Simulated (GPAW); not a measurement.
## Zn2SeS: equation of state with LDA

The system is Zn2SeS.

```xyz
4
Lattice="3.9093 0.0000 0.0000 0.0000 3.9093 0.0000 0.0000 0.0000 5.5221" Properties=species:S:1:pos:R:3 pbc="T T T"
Se    0.0000    0.0000    2.7611
Zn    0.0000    1.9546    1.3084
Zn    1.9546    0.0000    4.2137
S     1.9546    1.9546    0.0000
```

The cell comes from a database or a generator and needn't be the stable form of this composition.

| Item | Value |
| --- | --- |
| Program | GPAW 26.7.0 |
| Task | equation of state |
| Functional | LDA |
| Potentials or basis | the program's PAW data sets (release 1.2.1) made for this functional |
| Cutoff | 600 eV |
| Basis | pw |
| k mesh | 6 × 6 × 4 |
| Occupations | fermi-dirac, width 0.05 eV |
| Spin | no spin polarisation |
| Maxiter | 150 |
| Eos scales | [0.94, 0.96, 0.98, 1.0, 1.02, 1.04, 1.06] |

```
Equilibrium volume                        : 19.95 Å³/atom
Bulk modulus at fixed shape and positions : 79 GPa
Pressure derivative of the bulk modulus   : 4.5
```

Energy against volume, from the lowest point:
```
volume (Å³/atom)  energy (meV/atom)
          19.832               0.00
          20.254               0.89
          20.676               5.86
          21.098              14.43
          21.520              26.23
          21.942              40.88
          22.364              58.08
```

Wall time 4.7 min on 1 thread of Arm Neoverse V2 (shared host), peak memory 0.42 GiB.

Caveat: the cell was scaled at fixed shape and fractional positions, which overstates the stiffness of a crystal with free parameters, most of all of layers and chains.
